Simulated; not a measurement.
**Property card for MnV**

These are results of DFT PBEsol, scalar-relativistic, plane waves, PAW, not measurements.

Cutoff 420 eV; k points 14×14×14 on the computed 2-atom cell (Γ-centred); Gaussian smearing, width 0.10 eV; no spin polarisation.

The structure is relaxed at this level of theory with its symmetry kept. Whether it is the stable form of this composition wasn't checked.

```
Mn V
1.0
     2.83699    0.00000    0.00000
     0.00000    2.83699    0.00000
     0.00000    0.00000    2.83699
Mn V
1 1
Direct
  0.00000 0.00000 0.00000
  0.50000 0.50000 0.50000
```

| Quantity | Value |
| --- | --- |
| Space group | Pm-3m (No. 221) |
| Volume per atom | 77.0 bohr³ |
| Formation energy from the elements' standard states (uncorrected) | -0.286 eV/atom |
| Kohn–Sham band gap | none (metal) |
| Density of states at the Fermi level | 0.57 states/eV per cell |
| Löwdin character within 0.5 eV of the Fermi level | Mn 3d 53 %, V 3d 36 %, unprojected 7 % |
| Bulk modulus | 265 GPa |
| Its pressure derivative | 4.1 |
| Bader charges (e) | Mn (1 in the cell) -0.68, V (1 in the cell) 0.68 |

A ferromagnetic start lost its moments in a first run, so spin was left out; other magnetic orders weren't tried.

Cost: 11 of the runs behind this needed 1.5 to 70 s of wall time each (median 2.9 s), on 1 to 8 threads of Arm Neoverse V1 (where recorded). Some hosts were shared with other jobs. The program was a development build.
